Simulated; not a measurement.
**TiSe under changes of volume**

One of the cells (26.120 Å³/atom); the others are scaled copies at fixed shape and fractional positions:

```
CELL_PARAMETERS angstrom
4.17836 0.00000 0.00000
0.00000 4.17836 0.00000
0.00000 0.00000 5.98442
ATOMIC_POSITIONS crystal
Se 0.00000 0.50000 0.76056
Se 0.50000 0.00000 0.23944
Ti 0.00000 0.00000 0.00000
Ti 0.50000 0.50000 0.00000
```

The cell comes from a database or a generator and needn't be the stable form of this composition.

| Property | Result |
| --- | --- |
| Program | unnamed code |
| Functional | LDA |
| Potentials or basis | all-electron LAPW, scalar-relativistic |
| Cutoff | 249 eV (chosen from the basis error) |
| Basis error allowed | 0.002 eV/atom |
| k mesh | 7 × 7 × 5 |
| Occupations | fermi-dirac, width 0.05 eV |
| Spin | no spin polarisation |

| volume (Å³/atom) | energy over the lowest point (meV/atom) | pressure (GPa) | largest force (eV/Å) |
| --- | --- | --- | --- |
| 24.553 | 0.00 | -0.7 | 0.096 |
| 25.075 | ? | ? | ? |
| 25.598 | 14.94 | -3.7 | 0.407 |
| 26.120 | 29.11 | -4.9 | 0.629 |
| 26.642 | 47.07 | -6.0 | 0.834 |
| 27.165 | 68.48 | -7.0 | 1.023 |
| 27.687 | 92.92 | -7.9 | 1.197 |

What does the run at 25.075 Å³/atom give?

Energy over the lowest point 5.07 meV/atom; pressure -2.3 GPa; largest force 0.166 eV/Å.

Worked out: A Birch-Murnaghan fit of order 3 (a polynomial in V^(-2/3)) to the other rows has its minimum at 24.32 Å³/atom, just outside them, with B0 = V·E''(V) = 81 GPa and B' = 4.3 at fixed shape and positions, which overstates the stiffness. It gives 5.06 meV/atom at 25.075 Å³/atom, against the run's 5.07, and -dE/dV = -2.3 GPa, against -2.3.

Energies are extrapolated to zero smearing.

Caveats: forces of over 1 eV/Å show positions far from the minimum, so gaps and moduli don't describe the material at rest (some runs).

Run times: 7 timed runs behind this (LDA single point; inputs of 4 atoms) took 12 s of wall time each, on 2 threads of Arm Neoverse V2. Launch command: `dft run input.yaml --threads 2 --pin off --max-ram 8192MiB --backend cpu --events-out ev --progress --plain --runs-dir out`. The hosts were shared, so the times are rough. The program was a development build.
